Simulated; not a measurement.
# IrB: strain energy, fitted

IrB, P-6m2, a = 3.047 Å, c = 2.713 Å. The structure is a Materials Project entry; whether it is the stable form wasn't checked. The program: PBE, PAW, 420 eV, Γ-centred 15×15×16 mesh on 2 atoms, Gaussian smearing 0.10 eV; no spin polarisation. Series: biaxial strain in the a-b plane, c and atoms relaxed; x is the strain in per cent. y is the free energy over the unstrained cell, V0 = 10.903 Å³/atom.

| x (%) | y (meV/atom) |
| --- | --- |
| -4.5 | ? |
| -3.0 | 36.71 |
| -1.5 | 9.06 |
| 0.0 | 0.00 |
| 1.5 | 8.49 |
| 3.0 | 32.74 |
| 4.5 | 70.96 |

Question: Fit y = c2 x² + c3 x³ to the other rows, turn c2 into a modulus, and predict the missing energy.

Answer: Least squares on the rows shown. y = 3.8542 x² − 0.077152 x³. In eV per unit strain² c2 is 38.54; M is the biaxial modulus (E = M V0 ε²): 38.54 × 160.2 / (10.903) = 566 GPa. At x = -4.5 the fit asked for gives 85.08 meV/atom. The run gave 82.20 meV/atom, so the fit is 2.88 meV/atom too high, 3.5 % of the span of the series, against an rms of 0.10 meV/atom on the fitted rows. The row lies outside the fitted range. With a term in x⁴ added, a fit to the same known rows predicts 84.30 meV/atom, which recovers part of the miss; the known rows don't hold the rest.

Spin–orbit coupling is left out, which can shift energies with elements as heavy as these.

Wall-clock times with 2 atoms in the input, where recorded: PBE single point, 9.9 s; PBE cell relaxation (6 runs), 37 to 67 s each. They ran on one thread (processor not recorded). This isn't a like-for-like benchmark. The program was a development build.
